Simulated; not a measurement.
**NbIr3: computed DOS**

```
CELL_PARAMETERS angstrom
3.89000 0.00000 0.00000
0.00000 3.89000 0.00000
0.00000 0.00000 3.89000
ATOMIC_POSITIONS crystal
Nb 0.00000 0.00000 0.00000
Ir 0.00000 0.50000 0.50000
Ir 0.50000 0.00000 0.50000
Ir 0.50000 0.50000 0.00000
```

The geometry is COD entry 1538111, unchecked; take it as a test cell.

No spin–orbit coupling, which matters for the heavy atoms here.

All numbers below come from DFT, PBE, all-electron LAPW, scalar-relativistic.

Sampling and basis: a Γ-centred 9×9×9 k mesh, Fermi–Dirac smearing of 0.03 eV, basis error target 1 meV/atom, no spin polarisation.

States per eV and cell, averaged over 0.4 eV, from -9.8 to 6.8 eV, with energies (bin centres) from the Fermi level; empty bins are left out. The partial columns, the largest 5 alone, are projections on Löwdin-orthogonalised atomic shells (those that the program's projection atoms carry: the occupied ones and, for some elements, an empty d or f shell; other empty shells have no column), summed over atoms of an element. Weights on diffuse s and p shells depend on that basis and aren't pure angular character.

```
E (eV)  total  Ir 5d  Nb 4d  Ir 6s  Nb 5s  Ir 5p
  -9.7   0.05   0.00   0.00   0.03   0.01   0.00
  -9.3   0.16   0.00   0.00   0.10   0.04   0.00
  -8.9   0.25   0.01   0.00   0.16   0.06   0.00
  -8.5   0.33   0.01   0.00   0.22   0.07   0.00
  -8.1   0.45   0.03   0.01   0.29   0.08   0.00
  -7.7   0.61   0.07   0.02   0.39   0.09   0.01
  -7.3   1.33   0.36   0.12   0.71   0.09   0.01
  -6.9   2.04   0.85   0.33   0.75   0.06   0.01
  -6.5   2.71   1.51   0.51   0.54   0.10   0.01
  -6.1   5.34   3.32   0.89   0.81   0.24   0.02
  -5.7   5.22   3.92   0.67   0.40   0.18   0.02
  -5.3   4.99   4.03   0.59   0.16   0.13   0.02
  -4.9   3.17   2.67   0.33   0.05   0.06   0.02
  -4.5   4.65   3.80   0.59   0.10   0.04   0.02
  -4.1   4.36   3.59   0.51   0.13   0.03   0.01
  -3.7   4.67   3.80   0.48   0.24   0.04   0.02
  -3.3   4.90   3.94   0.48   0.28   0.05   0.02
  -2.9   6.16   4.71   0.92   0.27   0.08   0.02
  -2.5   6.34   5.03   0.88   0.24   0.05   0.01
  -2.1   4.46   3.38   0.71   0.15   0.07   0.01
  -1.7   5.10   3.97   0.72   0.13   0.08   0.01
  -1.3   5.15   3.88   0.71   0.16   0.17   0.01
  -0.9   3.62   2.69   0.50   0.11   0.14   0.01
  -0.5   2.53   1.99   0.27   0.07   0.07   0.01
  -0.1   1.62   1.26   0.18   0.05   0.04   0.00
   0.3   1.56   1.16   0.30   0.03   0.01   0.00
   0.7   2.11   1.55   0.47   0.03   0.01   0.00
   1.1   4.27   1.98   2.12   0.08   0.03   0.01
   1.5   5.32   2.41   2.56   0.14   0.07   0.01
   1.9   3.77   1.66   1.80   0.14   0.03   0.00
   2.3   4.04   1.84   1.79   0.27   0.04   0.00
   2.7   3.66   1.73   1.47   0.30   0.03   0.00
   3.1   2.74   1.01   0.88   0.55   0.06   0.00
   3.5   1.30   0.39   0.55   0.20   0.03   0.00
   3.9   1.00   0.27   0.46   0.12   0.01   0.00
   4.3   0.43   0.09   0.14   0.05   0.01   0.00
   4.7   0.51   0.08   0.13   0.05   0.03   0.00
   5.1   0.84   0.12   0.20   0.13   0.07   0.00
   5.5   1.94   0.25   0.43   0.48   0.24   0.00
   5.9   1.69   0.18   0.24   0.45   0.22   0.00
   6.3   1.39   0.12   0.13   0.43   0.15   0.00
   6.7   1.16   0.09   0.08   0.41   0.13   0.00
```

Problem. Which of the resolved shells contributes most within 0.3 eV of the Fermi level?

Solution. Ir 5d, with 78 % of all states there; Nb 4d follows with 12 %.

Problem. Where is the centre of the filled Ir 5d states between -14 eV and the top of the filled states?

Solution. -3.47 eV from the Fermi level.

Run time: the run behind this (4 atoms in its input) needed 2.8 min on one thread of Arm Neoverse V1. Command: `dft run input.yaml --threads 1 --pin off --max-ram 3072MiB --backend cpu --events-out ev --progress --plain --runs-dir out`. The host was shared with other jobs. The program was a development build.
